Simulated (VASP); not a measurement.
PbClF (Matlockite):

```
CELL_PARAMETERS angstrom
4.10600 0.00000 0.00000
0.00000 4.10600 0.00000
0.00000 0.00000 7.23000
ATOMIC_POSITIONS crystal
Pb 0.50000 0.00000 0.80000
Pb 0.00000 0.50000 0.20000
Cl 0.50000 0.00000 0.35000
Cl 0.00000 0.50000 0.65000
F 0.50000 0.50000 0.00000
F 0.00000 0.00000 0.00000
```

| Item | Value |
| --- | --- |
| Program | VASP 6.6.1 |
| Task | single point |
| Functional | PBE |
| Potentials or basis | VASP PAW PBE potentials, release 64 (Pb_d, Cl, F) |
| Cutoff | 520 eV |
| k mesh | 7 × 7 × 4 |
| Occupations | fermi-dirac, width 0.05 eV |
| Spin | no spin polarisation |

On this cell: pressure 2.8 GPa; largest force 0.542 eV/Å; band gap on the k mesh 3.37 eV, direct.

The same run follows on a disturbed copy (atoms moved at random, drawn with an rms of 0.05 Å):

```
Pb Cl F
1.0
     4.10600    0.00000    0.00000
     0.00000    4.10600    0.00000
     0.00000    0.00000    7.23000
Pb Cl F
2 2 2
Direct
  0.48794 0.99701 0.80124
  0.00636 0.48896 0.20008
  0.49800 0.99058 0.35414
  0.00845 0.49443 0.64976
  0.49678 0.49409 0.99743
  0.99638 0.99831 0.99917
```

Problem. What does the disturbed cell give?

Solution. The energy moves by +2.3 meV/atom; pressure 2.9 GPa; largest force 0.666 eV/Å; band gap on the k mesh 3.37 eV, direct.

Forces in eV/Å, atoms in the order of the input:
```
Pb   0.083 -0.022 -0.660
Pb  -0.073  0.051  0.559
Cl   0.024  0.033 -0.087
Cl  -0.084 -0.005 -0.046
F    0.030  0.020  0.144
F    0.019 -0.077  0.089
```

Stress tensor (GPa, compression positive):
```
 2.72  0.00 -0.18
 0.00  2.78  0.17
-0.18  0.17  3.10
```

Caveats: spin-orbit coupling is left out, which as a rule narrows the gap of such compounds by several tenths of an eV; an odd mesh through Γ misses points on the zone boundary, where band edges often lie.

Of two timed runs behind this (PBE single point; inputs of 6 atoms), the shorter needed 2.7 min of wall time and the longer 8.7 min, on one MPI rank of AMD EPYC 7R13 (Zen 3). Launch command: `mpirun -np 1 vasp_std > vasp.out`. The hosts were shared with other jobs.
